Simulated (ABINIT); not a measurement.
# Nb2O5 (C2) in ABINIT: relaxation of cell and atoms with PBEsol

Aim: the relaxation of cell and atoms of Nb2O5 with PBEsol.

Program: ABINIT 10.8.3 (patched build). These are calculated values, not measurements. Logs are shortened: lines on timing, memory, paths and dates and some standing lists are left out, and cuts for length are marked. The log counts tension as positive stress, the text compression.

**1. Starting point**

The structure is monoclinic, space group C2 (No. 5). The conventional cell has a = 6.182 Å, b = 5.253 Å, c = 5.845 Å, α = 90.00°, β = 118.62°, γ = 90.00°. Around Nb (site symmetry 1) lie 5 O at 1.90 to 2.17 Å. O (site symmetry 1) has 2 Nb at 1.94 to 2.07 Å as nearest neighbours. O (site symmetry 1) is surrounded by 2 Nb at 1.90 to 2.04 Å. O (site symmetry 2) is surrounded by 4 Nb at 2.17 to 2.41 Å and 2 O at 2.36 Å.

The cell comes from a database or a generator and needn't be the stable form of this composition.

**2. Relaxation of cell and atoms, PBEsol**

The input, run.abi:

```
# Pseudopotentials
pp_dirpath "./"
pseudos "Nb.GGA_PBE-JTH.xml, O.GGA_PBE-JTH.xml"

# Structure
acell 3*1.0 Angstrom
rprim
     3.0911020000    -2.6263060000     0.0000000000
     3.0911020000     2.6263060000     0.0000000000
    -2.8001590000     0.0000000000     5.1307430000
ntypat 2
znucl 41 8
natom 7
typat 1 1 2 2 2 2 2
xred
     0.1503020000     0.2290920000     0.2950590000
     0.7709080000     0.8496980000     0.7049410000
     0.3626840000     0.7910660000     0.3537340000
     0.7621140000     0.8840800000     0.0360490000
     0.1159200000     0.2378860000     0.9639510000
     0.2089340000     0.6373160000     0.6462660000
     0.7171400000     0.2828600000     0.5000000000
chkprim 0
chksymtnons 0
tolsym 1.0e-6

# Plane-wave basis
ecut 23.0
pawecutdg 45.0
pawxcdev 0
pawovlp -1

# k points
kptopt 1
ngkpt 4 4 3
nshiftk 1
shiftk 0.0 0.0 0.0

# Exchange and correlation
ixc -116133

# Bands and occupations
nband 34
occopt 3
tsmear 0.05 eV

# SCF cycle
nstep 100
tolvrs 1.0e-9

# Output
iomode 3
prtwf 0
prtden 0
prteig 0
prtebands 0
enunit 1

# Relaxation
ionmov 22
ntime 60
tolmxf 0.0005
optcell 2
dilatmx 1.08
ecutsm 0.5
```

Potentials or basis: JTH PAW PBE v2.0.

On the command line:

```bash
$ mpirun --bind-to none -np 4 abinit run.abi > log 2>&1
```

run.abo:

```text
.Version 10.8.3 of ABINIT
 Symmetries : space group C2 (#  5); Bravais mC (1-face-center monocl.)
================================================================================
 Values of the parameters that define the memory need of the present run
     intxc =       0    ionmov =      22      iscf =      17    lmnmax =      18
     lnmax =       6     mgfft =      54  mpssoang =       3    mqgrid =    3163
     natom =       7  nloc_mem =       2    nspden =       1   nspinor =       1
    nsppol =       1      nsym =       2    n1xccc =       1    ntypat =       2
    occopt =       3   xclevel =       2
       mpw =        3751          nfft =       69984          nkpt =          17
Pmy_natom=         2
 PAW method is used; the additional fine FFT grid is defined by:
   mgfftf=        75    nfftf =    187500
================================================================================
================================================================================

--------------------------------------------------------------------------------
------------- Echo of variables that govern the present computation ------------
--------------------------------------------------------------------------------
 -outvars: echo values of preprocessed input variables --------
            acell      1.8897261259E+00  1.8897261259E+00  1.8897261259E+00 Bohr
              amu      9.29063800E+01  1.59994000E+01
          chkprim           0
      chksymtnons           0
          dilatmx      1.08000000E+00
             ecut      2.30000000E+01 Hartree
           ecutsm      5.00000000E-01 Hartree
           enunit           1
           ionmov          22
              ixc     -116133
         kptrlatt        4    0    0      0    4    0      0    0    3
          kptrlen      3.06600896E+01
            natom           7
            nband          34
            ngfft          36      36      54
          ngfftdg          50      50      75
             nkpt          17
            nstep         100
             nsym           2
            ntime          60
           ntypat           2
           occopt           3
          optcell           2
        pawecutdg      4.50000000E+01 Hartree
          pawovlp     -1.0000000000E+00
         pawxcdev           0
           prtden           0
        prtebands           0
           prteig           0
            prtwf           0
            rprim      3.0911020000E+00 -2.6263060000E+00  0.0000000000E+00
                       3.0911020000E+00  2.6263060000E+00  0.0000000000E+00
                      -2.8001590000E+00  0.0000000000E+00  5.1307430000E+00
          spgroup           5
           tolmxf      5.00000000E-04
           tolsym      1.00000000E-06
           tolvrs      1.00000000E-09
           tsmear      1.83746611E-03 Hartree
            typat      1  1  2  2  2  2  2
           useylm           1
[... 3024 lines left out ...]
comment             : Components of total free energy in Hartree
kinetic             :  6.42595744844908E+01
hartree             :  4.46213234796044E+01
xc                  : -2.77834664480672E+01
Ewald energy        : -1.51718566350044E+02
psp_core            :  5.85438691544192E+00
local_psp           : -1.65056900805136E+02
PAW spherical_terms :  3.40676757968015E+01
internal            : -1.95755972926908E+02
'-kT*entropy'       : -3.12563793394562E-11
total_energy        : -1.95755972926939E+02
total_energy_eV     : -5.32679138927275E+03
...

--- !EnergyTermsDC
iteration_state     : {dtset: 1, itime: 21, icycle: 1, }
comment             : '"Double-counting" decomposition of free energy'
band_energy         : -1.62335059247172E+01
Ewald energy        : -1.51718566350044E+02
psp_core            :  5.85438691544192E+00
xc_dc               : -3.77258860884218E+01
PAW spherical_terms :  4.06759920581619E+00
internal            : -1.95755972241925E+02
'-kT*entropy'       : -3.12563793394562E-11
total_energy_dc     : -1.95755972241956E+02
total_energy_dc_eV  : -5.32679137063340E+03
...

--- !EnergyTermsWithPAWCore
iteration_state     : {dtset: 1, itime: 21, icycle: 1, }
comment             : 'Components of total free energy, including PAW core contributions'
Total energy        : -8.01111556135872E+03
Total energy DC     : -8.01111556067374E+03
Total energy (eV)   : -2.17993559801321E+05
Total energy DC (eV): -2.17993559782682E+05
...

 rms coord change=  4.9092E-03   atom, delta coord (reduced):
     1       -0.001902386439      0.004908342500     -0.002490149872
     2       -0.004908342500      0.001902386439      0.002490149872
     3       -0.000270917320     -0.009819547167     -0.004818618688
     4       -0.004932338787      0.003841552030      0.004889049138
     5       -0.003841552030      0.004932338787     -0.004889049138
     6        0.009819547167      0.000270917320      0.004818618688
     7        0.006035989908     -0.006035989908      0.000000000000

 Cartesian components of stress tensor (hartree/bohr^3)
  sigma(1 1)=  1.06684108E-06  sigma(3 2)=  0.00000000E+00
  sigma(2 2)=  2.51392587E-07  sigma(3 1)= -3.14547048E-07
  sigma(3 3)=  2.18046833E-06  sigma(2 1)=  0.00000000E+00

-Cartesian components of stress tensor (GPa)         [Pressure= -3.4312E-02 GPa]
- sigma(1 1)=  3.13875482E-02  sigma(3 2)=  0.00000000E+00
- sigma(2 2)=  7.39622527E-03  sigma(3 1)= -9.25429365E-03
- sigma(3 3)=  6.41515932E-02  sigma(2 1)=  0.00000000E+00

== END DATASET(S) ==============================================================
================================================================================

 -outvars: echo values of variables after computation  --------
            acell      7.3948096451E+00  7.3948096451E+00  1.0849724431E+01 Bohr
           etotal     -1.9575597224E+02
            fcart      1.6400515609E-04  3.7404885678E-05 -4.8641004333E-04
                      -1.6400515609E-04  3.7404885678E-05  4.8641004333E-04
                       1.3443744146E-04  1.0844435347E-05  8.3834340021E-05
                       3.2158471383E-04  8.7571542500E-06 -2.1924900902E-04
                      -3.2158471383E-04  8.7571542500E-06  2.1924900902E-04
                      -1.3443744146E-04  1.0844435347E-05 -8.3834340021E-05
                       1.2838066684E-20 -1.1401295055E-04  1.7234558687E-20
            rprim      7.6003528484E-01 -6.4987769557E-01  2.3122683190E-03
                       7.6003528484E-01  6.4987769557E-01  2.3122683190E-03
                      -4.6664184070E-01  0.0000000000E+00  8.8444637627E-01
           strten      1.0668410801E-06  2.5139258710E-07  2.1804683324E-06
                       0.0000000000E+00 -3.1454704794E-07  0.0000000000E+00
           xangst      3.5346471509E-01  2.1768937197E-01  1.4891200701E+00
                       2.9156318200E+00  2.1768937197E-01  3.6069607283E+00
                       2.4665967122E+00  1.0651261320E+00  1.7821349616E+00
                       4.7830918508E+00  3.3248180333E-01  2.2276813349E-01
                      -1.5139953158E+00  3.3248180333E-01  4.8733126649E+00
                       8.0249982287E-01  1.0651261320E+00  3.3139458368E+00
                       1.6345482675E+00 -1.1351081161E+00  2.5480403992E+00
             xred      1.4839961356E-01  2.3400034250E-01  2.9256885013E-01
                       7.6599965750E-01  8.5160038644E-01  7.0743114987E-01
                       3.6241308268E-01  7.8124645283E-01  3.4891538131E-01
                       7.5718166121E-01  8.8792155203E-01  4.0938049138E-02
                       1.1207844797E-01  2.4281833879E-01  9.5906195086E-01
                       2.1875354717E-01  6.3758691732E-01  6.5108461869E-01
                       7.2317598991E-01  2.7682401009E-01  5.0000000000E-01
 Calculation completed.
```

Wall time 9.4 min (4 MPI ranks of Intel Xeon 6975P-C (Granite Rapids), shared host); peak memory 0.6 GiB.

What came out:

```yaml
Free_energy: -5326.7914 eV
Relaxed_volume: 10.99 Å³/atom
Relaxed_cell: a = 3.913 Å, b = 3.913 Å, c = 5.741 Å, α = 110.65°, β = 110.65°, γ = 81.06°
Space_group_after_relaxing_to_0.05_Å: C2 (No. 5)
Energy_gained_by_relaxing: 26.0 meV/atom
Ionic_steps: 21
Pressure_after_relaxing: 0.0 GPa
Largest_force_after_relaxing: 0.026 eV/Å
Band_gap_on_the_k_mesh: 1.88 eV, indirect (least direct gap 2.41 eV)
```

Forces in eV/Å, atoms in the order of the input:
```
Nb   0.008  0.002 -0.025
Nb  -0.008  0.002  0.025
O    0.007  0.001  0.004
O    0.017  0.000 -0.011
O   -0.017  0.000  0.011
O   -0.007  0.001 -0.004
O    0.000 -0.006  0.000
```

The path:
```csv
step,energy change (eV),largest force (eV/Å),pressure (GPa),volume (Å³)
1,0.0000,0.8880,-11.73,83.30
2,-0.1477,0.4439,-1.91,80.35
3,-0.1569,0.4602,0.12,79.33
4,-0.1619,0.1493,-0.20,79.42
5,-0.1636,0.1054,-0.27,79.32
6,-0.1658,0.1136,-0.26,79.07
7,-0.1694,0.1270,-0.26,78.64
8,-0.1751,0.1372,0.03,77.72
9,-0.1646,0.4873,-1.23,77.01
10,-0.1783,0.0803,0.11,77.42
11,-0.1794,0.0731,0.13,77.37
12,-0.1806,0.0921,0.10,77.18
13,-0.1798,0.2349,-0.54,77.15
14,-0.1811,0.0641,-0.06,77.18
15,-0.1812,0.0592,-0.12,77.18
16,-0.1816,0.0318,-0.07,77.11
17,-0.1817,0.0345,-0.06,77.06
18,-0.1819,0.0336,0.01,76.97
19,-0.1820,0.0377,-0.01,76.93
20,-0.1803,0.2072,0.44,76.71
21,-0.1820,0.0265,-0.03,76.94
```

Final structure:
```
Nb O
1.0
     2.97414   -2.54308    0.00905
     2.97414    2.54308    0.00905
    -2.67919    0.00000    5.07798
Nb O
2 5
Cartesian
  0.3535 0.2177 1.4891
  2.9156 0.2177 3.6070
  2.4666 1.0651 1.7821
  4.7831 0.3325 0.2228
  -1.5140 0.3325 4.8733
  0.8025 1.0651 3.3139
  1.6345 -1.1351 2.5480
```

Levels at points of the mesh, in eV from the valence-band top:
```
           k point  band 25  band 26  band 27  band 28  band 29  band 30  band 31  band 32
(0.00, 0.00, 0.00)    -1.93    -1.54    -1.08     0.00     2.99     3.34     3.51     4.02
(0.50, 0.00, 0.00)    -1.74    -0.92    -0.84    -0.67     1.88     3.08     3.62     4.04
(0.50, 0.50, 0.00)    -1.46    -1.21    -0.44    -0.21     2.19     2.56     3.28     3.99
```

Caveat: the PAW data sets were made with another functional, which shifts forces and pressure a little; an odd mesh through Γ misses points on the zone boundary, where band edges often lie; the atomic spheres overlap.
